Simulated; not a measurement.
Computed with DFT PBE, scalar-relativistic, plane waves, PAW. All cells share a 420 eV cutoff and Γ-centred k meshes spaced at most about 0.3 Å⁻¹ (about 0.25 or finer for metals, 2π included). No spin polarisation.

Temperature and zero-point effects are left out.

Two relaxed structures of Ag3O:

A.

Space group P-31m (No. 162). a = 5.374 Å, b = 5.374 Å, c = 5.046 Å, α = 90.00°, β = 90.00°, γ = 120.00°
| atom | site | symmetry | x | y | z |
| --- | --- | --- | --- | --- | --- |
| Ag | 6k | ..m | 0.3123 | 0.0000 | 0.2199 |
| O | 2d | 3.2 | 0.3333 | 0.6667 | 0.5000 |

B.

Space group P4/mmm (No. 123). a = 4.379 Å, b = 4.379 Å, c = 3.656 Å, α = 90.00°, β = 90.00°, γ = 90.00°
| atom | site | symmetry | x | y | z |
| --- | --- | --- | --- | --- | --- |
| Ag | 2e | mmm. | 0.0000 | 0.5000 | 0.5000 |
| Ag | 1a | 4/mmm | 0.0000 | 0.0000 | 0.0000 |
| O | 1d | 4/mmm | 0.5000 | 0.5000 | 0.5000 |

Problem. Which is lower in energy, and by how much?

Solution. A is lower, by 164 meV/atom. A has space group P-31m (No. 162), 15.8 Å³/atom and no gap on its mesh; B has space group P4/mmm (No. 123), 17.5 Å³/atom and no gap. Counting Ag atoms around O (those within 1.25 times the shortest such distance or 1.15 times the sum of covalent radii), A has O 6 and B has O 4. The denser one is the lower, and pressure would at first widen the difference. Origin: A, reached from a cell as deposited in COD; B, invented.

In P4/mmm an odd number of electrons in the primitive cell allows no gap without spin; a larger cell or a magnetic state could open one. A magnetic state wasn't ruled out in cells without spin, among them P-31m, P4/mmm. Cells relaxed within their symmetry can be saddle points.
